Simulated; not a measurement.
MnAu: the effect of starting spin order

MnAu:

```
CELL_PARAMETERS angstrom
3.20776 0.00000 0.00000
0.00000 3.20776 0.00000
0.00000 0.00000 3.20776
ATOMIC_POSITIONS crystal
Au 0.00000 0.00000 0.00000
Mn 0.50000 0.50000 0.50000
```

The cell comes from a database or a generator and needn't be the stable form of this composition.

Alike in all runs:

* Program: an electronic-structure code
* Task: single point
* Functional: PBEsol
* Potentials or basis: built-in PAW
* Cutoff: 420 eV (not typed: the program's choice for these potentials)
* k mesh: 8 × 8 × 8
* Occupations: fermi-dirac, width 0.05 eV

One run gave: energy over the lowest run 763.2 meV/atom; final net moment 0.00 μB; final largest site moment 0.00 μB. Which starting spin order did it use?
A. random
B. fm
C. spin off
D. ferromagnetic start, larger moments

C.

```tsv
starting spin order	spin	starting moments	energy over the lowest run (meV/atom)	final net moment (μB)	final largest site moment (μB)
spin off	no spin polarisation	-	763.2	0.00	0.00
fm	collinear spin, ferromagnetic start	[0.0, 4.0] μB	0.0	4.06	3.88
random	collinear spin, random start	[0.0, 3.63] μB	0.0	4.06	3.88
ferromagnetic start, larger moments	collinear spin, ferromagnetic start	[0.0, 5.5] μB	0.0	4.06	3.88
```

Run times: 4 timed runs behind this (PBEsol single point; inputs of 2 atoms) took 1.2 to 3.9 s of wall time each, on 2 threads of Arm Neoverse V1. Launch command: `dft run input.yaml --threads 2 --pin off --max-ram 5632MiB --backend cpu --events-out ev --progress --plain --runs-dir out`. The hosts were shared with other jobs. The program was a development build.
